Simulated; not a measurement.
## Sensitivity of the gradients in AgI to the input

Cell: a Materials Project structure (computed, not necessarily an observed phase), taken as it stands.

```cif
data_structure
_symmetry_space_group_name_H-M 'P 1'
_symmetry_Int_Tables_number 1
_cell_length_a 4.4714
_cell_length_b 4.4714
_cell_length_c 6.6454
_cell_angle_alpha 90.000
_cell_angle_beta 90.000
_cell_angle_gamma 90.000
_cell_volume 132.86
loop_
_atom_site_label
_atom_site_type_symbol
_atom_site_fract_x
_atom_site_fract_y
_atom_site_fract_z
_atom_site_occupancy
Ag1 Ag 0.00000 0.00000 0.00000 1
Ag2 Ag 0.50000 0.50000 0.00000 1
I3 I 0.00000 0.50000 0.72082 1
I4 I 0.50000 0.00000 0.27918 1
```

Atom numbers follow the list; atoms alike are taken as one site, whose name carries the number of the first.

Reference run. Level of theory: DFT, PBE, plane waves and PAW, scalar-relativistic, 420 eV cutoff, Γ-centred 6×6×4 k-points, Fermi–Dirac smearing 0.02 eV.

Q: The input is changed as follows: `basis.ecutwfc`: not typed → 80 eV; `scf.max_iter`: not typed → 50. What happens to V_zz (10²¹ V/m²) and η?

A: 

| site | atom | V_zz reference | η reference | V_zz changed | η changed |
| --- | --- | --- | --- | --- | --- |
| Ag | 1 | -1.24 | 0.00 | 0.57 | 0.00 |
| I | 3 | 15.86 | 0.00 | -2.36 | 0.00 |

The largest change of V_zz is on I, from 15.86 to -2.36. V_zz changes sign on I (same axis), Ag (same axis). At these positions the changed run has forces up to 4.0 eV/Å, so its atoms aren't at their own equilibrium. Its pressure is -141 GPa, against 1 GPa in the reference run. The gap closes in the changed run, so its gradients also hang on the k-mesh and the smearing. SCF iterations: 7 and 10. New warnings: cutoff below recommended. The changed input holds a cutoff far too low, so its numbers aren't properties of the crystal.

On the reference run: Without spin–orbit coupling the gradients at and beside I can be off by some per cent, at some sites by more.

Run times: of two timed runs behind this (inputs of 4 atoms), the shorter took 4 s of wall time and the longer 15 s, on one thread of Arm Neoverse V1. Launch command: `dft run input.yaml --threads 1 --pin off --max-ram 3072MiB --backend cpu --events-out ev --progress --plain --runs-dir out`. The hosts were shared, so the times are rough. The program was a development build.
